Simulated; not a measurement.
# LiLuO2: the cost of one run

Computed with an electronic-structure code (DFT PBEsol, scalar-relativistic, plane waves, PAW, unless a step's input says otherwise).

1 further run of the same task is left out (set aside as unsound or not needed).

## 1. The starting structure

It takes space group I4_1/amd (No. 141, tetragonal). Conventional cell: a = 4.324 Å, b = 4.324 Å, c = 9.989 Å, α = 90.00°, β = 90.00°, γ = 90.00°. Li (site symmetry -4m2) has 4 O at 2.18 Å as nearest neighbours. Lu (site symmetry -4m2) is surrounded by 6 O at 2.18 to 2.24 Å. O (site symmetry 2mm) is surrounded by 2 Li at 2.18 Å and 3 Lu at 2.18 to 2.24 Å.

Structure file:

```cif
data_structure
_symmetry_space_group_name_H-M 'P 1'
_symmetry_Int_Tables_number 1
_cell_length_a 5.8561
_cell_length_b 5.8561
_cell_length_c 5.8561
_cell_angle_alpha 136.670
_cell_angle_beta 136.670
_cell_angle_gamma 62.947
_cell_volume 93.38
loop_
_atom_site_label
_atom_site_type_symbol
_atom_site_fract_x
_atom_site_fract_y
_atom_site_fract_z
_atom_site_occupancy
Li1 Li 0.25000 0.75000 0.50000 1
Li2 Li 0.50000 0.50000 0.00000 1
Lu1 Lu 0.00000 0.00000 0.00000 1
Lu2 Lu 0.75000 0.25000 0.50000 1
O1 O 0.77612 0.77612 0.00000 1
O2 O 0.22388 0.22388 0.00000 1
O3 O 0.52612 0.02612 0.50000 1
O4 O 0.97388 0.47388 0.50000 1
```

## 2. At the starting volume (PBEsol, 6×6×6 mesh)

The input, input.yaml:

```yaml
crystal:
  lattice:
    - [-2.1619664, 2.1619664, 4.99455412]
    - [2.1619664, -2.1619664, 4.99455412]
    - [2.1619664, 2.1619664, -4.99455412]
  atoms:
    - { symbol: Li, position: [0.25, 0.75, 0.5] }
    - { symbol: Li, position: [0.5, 0.5, 0.0] }
    - { symbol: Lu, position: [0.0, 0.0, 0.0] }
    - { symbol: Lu, position: [0.75, 0.25, 0.5] }
    - { symbol: O, position: [0.7761187, 0.7761187, 0.0] }
    - { symbol: O, position: [0.2238813, 0.2238813, 0.0] }
    - { symbol: O, position: [0.5261187, 0.0261187, 0.5] }
    - { symbol: O, position: [0.9738813, 0.4738813, 0.5] }
basis:
  ecutwfc: 420
kpoints:
  mp_grid: { grid: [6, 6, 6] }
hamiltonian:
  xc: pbesol
scf:
  occupations: { method: gaussian, width: 0.1 }
output:
  forces: true
  stress: true
  eigenvalues: true
```

Run with:

```
$ dft run input.yaml --threads 8 --pin off --max-ram 14336MiB --backend cpu --events-out ev --progress --plain --runs-dir out
```

Q: Estimate wall time and peak memory on 8 threads of Arm Neoverse V1, shared host.

About 2 s, with a peak of 0.59 GiB.
